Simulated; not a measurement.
SiO2:

```
Si O
1.0
     4.23317    0.00000    0.00000
     0.00000    4.23317    0.00000
     0.00000    0.00000    2.69349
Si O
2 4
Direct
  0.00000 0.00000 0.00000
  0.50000 0.50000 0.50000
  0.80684 0.19316 0.50000
  0.30684 0.30684 0.00000
  0.19316 0.80684 0.50000
  0.69316 0.69316 0.00000
```

The cell comes from a database or a generator and needn't be the stable form of this composition.

Base run:

* Program: an electronic-structure code
* Functional: r2SCAN
* Potentials or basis: all-electron LAPW, scalar-relativistic
* Cutoff: 412 eV
* Density cutoff: 1649 eV
* Basis error allowed: 0.002 eV/atom
* k mesh: 6 × 6 × 10
* Occupations: fermi-dirac, width 0.05 eV
* Spin: no spin polarisation

Its results: band gap on the k mesh 5.98 eV, direct; pressure -9.6 GPa; largest force 0.118 eV/Å.

Problem. After a change of settings the same cell gave: band gap on the k mesh 5.00 eV, direct; pressure -6.7 GPa; largest force 0.045 eV/Å. Which change was it?
A. functional from r2SCAN to LDA
B. functional from r2SCAN to PBEsol
C. functional from r2SCAN to PBE

Solution. B.

r2SCAN gives the wider gap, since meta-GGAs in the generalised Kohn-Sham scheme recover part of the derivative discontinuity.

Not every run made on this cell is shown here.

Wall time of the runs with 6 atoms in the input: LDA band structure, 14 s; PBE band structure, 14 s; r2SCAN band structure, 15 s; PBEsol band structure, 18 s; PBEsol single point, 19 s. They ran on 4 threads of AMD EPYC 7R43 (Zen 3) or Arm Neoverse V1. This isn't a like-for-like benchmark. The hosts were shared, so the times are rough. The program was a development build.
